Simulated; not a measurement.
**SrNb₆O₁₆: checking a database structure before trusting its electric field gradients**

The cell is a computed structure from the Materials Project (it need not be an observed phase).

```yaml
crystal:
  lattice:
    - [3.91688, 0.00000, 0.00000]
    - [0.00000, 5.27100, 7.51532]
    - [0.00000, -5.27100, 7.51532]
  atoms:
    - { symbol: Sr, position: [0.50000, 0.60154, 0.60154] }
    - { symbol: Nb, position: [0.00000, 0.99795, 0.37246] }
    - { symbol: Nb, position: [0.00000, 0.62016, 0.25813] }
    - { symbol: Nb, position: [0.00000, 0.25813, 0.62016] }
    - { symbol: Nb, position: [0.00000, 0.79372, 0.79372] }
    - { symbol: Nb, position: [0.00000, 0.00671, 0.00671] }
    - { symbol: Nb, position: [0.00000, 0.37246, 0.99795] }
    - { symbol: O, position: [0.00000, 0.48840, 0.48840] }
    - { symbol: O, position: [0.00000, 0.14269, 0.14269] }
    - { symbol: O, position: [0.00000, 0.46610, 0.16708] }
    - { symbol: O, position: [0.00000, 0.16708, 0.46610] }
    - { symbol: O, position: [0.00000, 0.23815, 0.85443] }
    - { symbol: O, position: [0.00000, 0.85443, 0.23815] }
    - { symbol: O, position: [0.00000, 0.55677, 0.81315] }
    - { symbol: O, position: [0.50000, 0.99663, 0.99663] }
    - { symbol: O, position: [0.50000, 0.77524, 0.77524] }
    - { symbol: O, position: [0.50000, 0.29209, 0.63310] }
    - { symbol: O, position: [0.50000, 0.63310, 0.29209] }
    - { symbol: O, position: [0.50000, 0.00453, 0.37308] }
    - { symbol: O, position: [0.50000, 0.37308, 0.00453] }
    - { symbol: O, position: [0.00000, 0.01362, 0.76428] }
    - { symbol: O, position: [0.00000, 0.76428, 0.01362] }
    - { symbol: O, position: [0.00000, 0.81315, 0.55677] }
```

Atom numbers follow the list; atoms alike are taken as one site, whose name carries the number of the first.

Computed with an electronic-structure code: DFT, PBE, plane waves and PAW, scalar-relativistic, 420 eV cutoff, Γ-centred 6×3×3 k-points, Fermi–Dirac smearing 0.02 eV.

(1) Do the atoms and the cell lie near the calculated equilibrium?

## Answers

(1) Not quite. The largest force is 0.37 eV/Å, on atom 14 (O: 2 Nb at 1.95–2.12 Å, angle 129°; also 2 Sr at 2.69 Å), and the pressure is -5.0 GPa. Relaxing the atoms is still advisable, since electric field gradients respond to shifts of a few hundredths of an ångström.

Cost: the run behind this (23 atoms in its input) needed 1.8 min of wall time on one thread of Arm Neoverse V2. Command: `dft run input.yaml --threads 1 --pin off --max-ram 2560MiB --backend cpu --events-out ev --progress --plain --runs-dir out`. The host was shared with other jobs. The program was a development build.
